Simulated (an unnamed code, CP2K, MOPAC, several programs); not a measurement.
Energy against volume for Rb2MgF4 (I4/mmm) from a database of computed structures, at fixed shape and fractional coordinates, computed by several methods (PBE and r2SCAN, where shown, with plane waves in the unnamed code); the cell shown is that of r2SCAN. With free coordinates or axes held, a curve is too stiff, and on another method's shape its minimum isn't the method's own volume. The symmetry is I4/mmm (No. 139, tetragonal); conventional cell a = 4.052 Å, c = 13.788 Å, 16.17 Å³ an atom. Rb is surrounded by 9 F at 2.85–2.88 Å; Mg is surrounded by 6 F at 1.99–2.03 Å; F is surrounded by 2 Mg at 2.03 Å and 4 Rb at 2.88 Å; F is surrounded by 1 Mg at 1.99 Å and 5 Rb at 2.85–2.87 Å. No spin polarisation and no zero-point or thermal motion. Energies count from each curve's lowest point; fits are third-order Birch-Murnaghan.

```
Rb Mg F
1.0
    -2.02599    2.02599    6.89385
     2.02599   -2.02599    6.89385
     2.02599    2.02599   -6.89385
Rb Mg F
2 1 4
Direct
  0.64875 0.64875 0.00000
  0.35125 0.35125 0.00000
  0.00000 0.00000 0.00000
  0.00000 0.50000 0.50000
  0.50000 0.00000 0.50000
  0.85543 0.85543 0.00000
  0.14457 0.14457 0.00000
```

Question: PBE/DZVP (CP2K), on the shape of the cell shown, gives
```tsv
V (Å³/atom)	E (meV/atom)
14.229	129.12
15.199	56.80
16.170	16.56
17.140	0.00
18.110	0.12
```
What equilibrium volume and bulk modulus follow?

Answer: V₀ = 17.60 Å³ an atom and B₀ = 43 GPa.

PM7 (MOPAC), on the shape of the cell shown, as a cluster of 56 atoms at the zone centre:
```tsv
V (Å³/atom)	E (meV/atom)
14.229	534.50
15.199	315.13
16.170	161.37
17.140	58.10
18.110	0.00
```
The lowest point is an end point, so the minimum isn't bracketed.

Question: PBE, on the shape of its own relaxed cell, gives
```
V (Å³/atom)  E (meV/atom)
     16.079         10.20
     16.592          2.41
     17.105          0.00
     17.619          2.12
     18.132          8.06
```
What equilibrium volume and bulk modulus follow?

Answer: V₀ = 17.11 Å³ an atom and B₀ = 47 GPa.

light PBE (260 eV, its own mesh), on the shape of the cell shown:
```
V (Å³/atom)  E (meV/atom)
     14.876         31.65
     15.523         23.14
     16.170          0.00
     16.816          2.42
     17.463         12.64
     18.110         21.75
```
The points scatter about a smooth fit, as a low cutoff and a light mesh can make them, so no fit is quoted.

PBE/SZV (CP2K), on the shape of the cell shown:
```
V (Å³/atom)  E (meV/atom)
     14.229        234.31
     15.199        124.99
     16.170         56.16
     17.140         17.42
     18.110          0.00
```
The lowest point is an end point, so the minimum isn't bracketed.

Wall times, where recorded: PBE single point in the unnamed code (11 runs, 7 atoms), 0.85 to 7.2 s each on 2 threads. They ran on Arm Neoverse V2. Each time covers all that its run computed. The hosts were shared, and the unnamed code was a development build.
